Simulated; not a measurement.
## A vibration from a frozen displacement in CaBC

Theory: DFT PBE, scalar-relativistic, plane waves, PAW. Cutoff 420 eV, Γ-centred 18×18×6 k-points, Gaussian smearing of 0.15 eV. No spin polarisation. Energies are free energies at this smearing, counted from the undisturbed cell; pressure is positive in compression.

The undisturbed cell (relaxed at this level; it needn't be the usual structure):

```
CELL_PARAMETERS angstrom
2.96198 0.00000 0.00000
-1.48099 2.56515 0.00000
0.00000 0.00000 8.19338
ATOMIC_POSITIONS crystal
Ca 0.00000 0.00000 0.00000
Ca 0.00000 0.00000 0.50000
B 0.66667 0.33333 0.25000
B 0.33333 0.66667 0.75000
C 0.66667 0.33333 0.75000
C 0.33333 0.66667 0.25000
```

Atom 5 (C) is moved by x along the Cartesian unit vector (0.707, 0.707, 0.000); the cell and all other atoms stay fixed. The cell's volume is 62.25 Å³; the moved atoms weigh 12.011 u together and the others 113.787 u.

| x (Å) | ΔE (meV/cell) | total force on the moved atoms along the move (eV/Å) | pressure (GPa) |
| --- | --- | --- | --- |
| -0.1000 | 81.98 | 1.5975 | 0.5183 |
| -0.0333 | 9.40 | 0.5600 | 0.1016 |
| 0.0000 | 0.00 | 0.0000 | 0.0472 |
| 0.0667 | 39.75 | -1.2134 | 0.2798 |

**Question.** What frequency belongs to this motion?

**Answer.** The force constant is k = −dF/dx = 17.274 eV/Å², from the parabola through x = -0.0333, 0 and 0.0667. In every cell the moved atoms swing against the rest, so the mass is μ = m₁m₂/(m₁ + m₂) = 10.864 u, and ν̃ = 521.5 cm⁻¹ × √(|k|/μ) = 658 cm⁻¹. The pattern needn't be a normal mode: ν̃² is then a weighted mean of the squared nonzero frequencies at the zone centre of this cell, so it lies between the lowest and the highest of them.

**Question.** How far does the harmonic law reach?

**Answer.** At x = -0.100 Å, kx²/2 = 86.37 meV against the computed 81.98 meV (-5.1 %): the well is still close to harmonic there.

In a metal these slopes depend on the k mesh and the smearing.

Cost: 4 runs of about 8.6 core-minutes in all, on Arm Neoverse N1 (shared hosts).